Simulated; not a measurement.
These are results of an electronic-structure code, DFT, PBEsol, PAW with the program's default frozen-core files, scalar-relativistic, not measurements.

Fixed geometries (conventional cell, sites, source; prototypes and MP cells may be hypothetical) and settings:

HfSi: P6_3/mmc, a = 3.69 Å, b = 3.69 Å, c = 6.61 Å, α = 90.00°, β = 90.00°, γ = 120.00°; Hf 2a (0.000 0.000 0.000), Si 2c (0.333 0.667 0.250); NiAs type, relaxed by us; 10×10×6 k mesh, smearing 0.05 eV, no spin
CoSi2: Fm-3m, a = 5.36 Å, b = 5.36 Å, c = 5.36 Å, α = 90.00°, β = 90.00°, γ = 90.00°; Co 4a (0.000 0.000 0.000), Si 8c (0.250 0.750 0.750); COD 1008148, reported; 11×11×11 k mesh, smearing 0.05 eV, cell moment 0.0 μB from parallel starts
Mg2Si: Fm-3m, a = 6.39 Å, b = 6.39 Å, c = 6.39 Å, α = 90.00°, β = 90.00°, γ = 90.00°; Mg 8c (0.250 0.750 0.750), Si 4a (0.000 0.000 0.000); COD 9009039, reported, may be off; 9×9×9 k mesh, smearing 0.05 eV, no spin
LuSi2Rh2: I4/mmm, a = 4.01 Å, b = 4.01 Å, c = 9.85 Å, α = 90.00°, β = 90.00°, γ = 90.00°; Lu 2a (0.000 0.000 0.000), Si 4e (0.500 0.500 0.120), Rh 4d (0.000 0.500 0.250); MP-relaxed cell mp-3108; 11×11×11 k mesh, smearing 0.08 eV, no spin

Semilocal functionals give too small gaps and can close them; gaps under 0.4 eV may also close off the mesh.

Spin–orbit coupling is left out, though it moves levels of the heavy atoms by tenths of an eV or more.

The table gives the Bader charge on Si.

```
         compound   charge      gap
  HfSi (P6_3/mmc)  -1.33 e     none
    CoSi2 (Fm-3m)  +0.52 e     none
    Mg2Si (Fm-3m)  -2.93 e  0.15 eV
LuSi2Rh2 (I4/mmm)  +0.26 e     none
```

Cost: 4 timed runs behind this (inputs of 3 to 5 atoms) took 24 to 51 s of wall time each, on 1 to 2 threads of Arm Neoverse V1 or Arm Neoverse V2 (where recorded). Launch command of the longest: `dft run input.yaml --threads 1 --pin off --max-ram 3072MiB --backend cpu --events-out ev --progress --plain --runs-dir out`. Some hosts were shared, and the program was a development build.
